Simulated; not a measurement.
# HfS2 (P-3m1): band structure from a Python script

Does HfS2 (P-3m1) have a gap, and where are its band edges? Wanted for HfS2 (P-3m1): a band structure.

All numbers are computed with an electronic-structure code through its Python package. Level of theory: DFT PBE, plane waves, PAW.

### 1 The structure

It takes space group P-3m1 (No. 164, trigonal). Conventional cell: a = 3.640 Å, b = 3.640 Å, c = 6.056 Å, α = 90.00°, β = 90.00°, γ = 120.00°. Hf (site symmetry -3m) has 6 S at 2.54 Å as nearest neighbours. S (site symmetry 3m) is surrounded by 3 Hf at 2.54 Å.

The script holds or builds the structure itself.

### 2 The code

The input, bands_hfs2.py:

```python
"""Band structure of HfS2."""

from collections import Counter
from pathlib import Path
import json

import dft
import numpy as np


def main() -> None:
    lattice = dft.Lattice.of(
        [3.639664, 0.0, 0.0],
        [-1.819832, 3.152042, 0.0],
        [0.0, 0.0, 6.055562],
    )
    sites = [
        ("Hf", [0.0, 0.0, 0.0]),
        ("S", [2 / 3, 1 / 3, 0.763952]),
        ("S", [1 / 3, 2 / 3, 0.236048]),
    ]
    system = dft.Crystal(lattice=lattice)
    for symbol, position in sites:
        system = system.atom(symbol, position)

    # vertices of the path, as fractions of the reciprocal vectors
    path = [
        ("G", (0.0, 0.0, 0.0)),
        ("M", (0.5, 0.0, 0.0)),
        ("K", (0.33333, 0.33333, 0.0)),
        ("G", (0.0, 0.0, 0.0)),
        ("A", (0.0, 0.0, 0.5)),
        ("L", (0.5, 0.0, 0.5)),
        ("H", (0.33333, 0.33333, 0.5)),
        ("A", (0.0, 0.0, 0.5)),
    ]
    model = system.calculation()
    model = model.functional("pbe")
    model = model.basis(450)
    model = model.kpoints(6, 6, 4)
    model = model.occupations("Fixed").band_structure([point for _, point in path], intervals=8)
    model = model.scf(extra_bands=8).density()
    model = model.potential()
    model = model.electron_localization_function()
    model = model.output_files(volumetric_format="npy")
    result = model.run(events_out="events.ndjson")
    report = result.report
    with open("events.ndjson") as stream:
        kinds = Counter(json.loads(line)["event"] for line in stream)
    print("events:", {kind: kinds[kind] for kind in ("scf_iter", "scf_done", "notice", "finished")})

    n_atoms = len(report["lattice"]["sites"])
    print("F =", round(report["free_energy_ev"], 4), "eV for", n_atoms, "atoms")
    print("E(sigma -> 0) =", round(report["energy_sigma0_ev"], 4), "eV, TS =", round(report["entropy_ts_ev"], 5), "eV")
    print("closed by", report["closed_by"], "after", report["n_iterations"], "iterations")

    rho = result.density()
    total = sum(ch.density_e_per_ang3 for ch in rho.channels[:2]) if len(rho.channels) < 3 else rho.channels[0].density_e_per_ang3
    print("grid", rho.dims, "electrons", round(float(total.mean() * rho.cell_volume_ang3), 4))
    print(f"density range {total.min():.4f} to {total.max():.4f} e/A^3")
    print(np.array2string(total[:: max(rho.dims[0] // 8, 1), :: max(rho.dims[1] // 8, 1), 0], precision=3, suppress_small=True))

    folder = Path(result.write_results("fields"))
    print("densities in e/A^3, potentials in eV, ELF without unit")
    for name in sorted(p.name for p in folder.glob("*.npy")):
        field = np.load(folder / name)
        print(f"{name:16s} {str(field.shape):16s} min {field.min():10.4f}  mean {field.mean():10.4f}  max {field.max():10.4f}")

    bands = result.band_structure()
    fermi = bands.fermi_energy_ev
    print(f"zero of the bands: {fermi:.3f} eV, the Fermi level found on the SCF mesh")
    for spin, channel in enumerate(bands.channels):
        print("channel", spin, "- computed levels within 6 eV of the Fermi level")
        for i, (label, _) in enumerate(path):
            levels = channel.eigenvalues_ev[i * 8] - fermi
            print(f"  {label:3s}", " ".join(f"{e:7.3f}" for e in levels if abs(e) < 6))


if __name__ == "__main__":
    main()
```

### 3 The run

On the command line:

```
> python bands_hfs2.py
```

Q: Predict the main results. Wanted: free energy; gap on the path; valence top / conduction bottom; highest ELF outside the cores.

**Answer**, as computed:

| quantity | value |
| --- | --- |
| free energy | -17530.1793 eV (-5843.3931 eV/atom) |
| gap on the path | 1.18 eV, indirect |
| valence top / conduction bottom | between Γ and M / at L |
| highest ELF outside the cores | 0.92, beside S, off the lines to its neighbours |

What this shows: The path gives a gap of 1.18 eV, indirect (valence top between Γ and M, conduction bottom at L); points off the path could narrow it. A measured gap of HfS2 is 1.96 eV (indirect; quoted in “Stress-Tuned Optical Transitions in Layered 1T-MX2 (M=Hf, Zr, Sn; X=S, Se) Crystals”, 2022, pmc:9565717); the calculated 1.18 eV misses it by -40.0 %. Semilocal functionals underestimate gaps, which is the main cause of such a shortfall; excitons and temperature, left out, lower measured gaps and so can't explain it. Notes:
- The run is spin-unpolarised.
- The fields are valence quantities on the plane-wave grid; their values near the nuclei depend on the potentials.
- This cell is a computed structure, which may not be the phase found in nature.
- Gaps and levels are Kohn-Sham values on a finite set of k-points, without spin-orbit coupling.

**Sources of the measured values.**

HfS₂, 1T phase (P-3m1): measured values for comparison with calculation

The lattice constants are a = 3.63 Å and c = 5.86 Å for the bulk crystal, quoted from earlier experiment [1, 2]. They suit a check of the relaxed one-layer cell, where c mainly tests the treatment of interlayer dispersion forces.

For the fundamental gap, which is indirect, the quoted experimental values are 1.96, 1.87 and 1.80 eV [1, 2]. This spread of 0.16 eV limits how finely a computed gap can be judged.

The absorption edge of bulk-like flakes moves by −5.13 meV/kbar under hydrostatic pressure at room temperature [1, 2]. The edge was found by extrapolating the squared absorption to zero, and the slope comes from a linear fit. With the help of calculations, the edge is attributed to the direct transition at Γ [1, 2]. The coefficient should therefore be set beside the computed shift of that transition, not that of the indirect gap.

Raman scattering on bulk crystals grown by vapour transport gives linear pressure coefficients of 2.14 cm⁻¹/GPa for the Eg mode, below the first pressure-driven transition, and 4.36 cm⁻¹/GPa for A1g, both at room temperature [3]. Calculated slopes are best taken from 1T cells relaxed at each pressure.

A refractive index of about 2.5 across the measured visible range was derived from the reflectance of a thick flake [4]. It is a single rough value for the whole range, and the reflectance of about 5.6% quoted with it does not match such an index, so it should not be used to judge a calculation.

Sources

[1] "Stress-Tuned Optical Transitions in Layered 1T-MX2 (M= Hf, Zr, Sn; X= S, Se) Crystals" (2022, arXiv:2210.12074)
[2] "Stress-Tuned Optical Transitions in Layered 1T-MX2 (M=Hf, Zr, Sn; X=S, Se) Crystals" (2022, doi:10.3390/nano12193433)
[3] "Pressure-driven phase transitions in bulk HfS$_2$" (2021, arXiv:2110.10991)
[4] "Strain-engineered inverse charge-funnelling in layered semiconductors" (2018, arXiv:1801.09434)

From “Stress-Tuned Optical Transitions in Layered 1T-MX2 (M=Hf, Zr, Sn; X=S, Se) Crystals”, 2022, pmc:9565717, for a bulk crystal of HfS2: band gap 1.96 eV (indirect).

Timing: of two timed runs behind this (inputs of 3 atoms), the shorter needed 5.3 s of wall time and the longer 5.9 s, on one thread of Arm Neoverse V1. The hosts were shared with other jobs. The program was a development build.
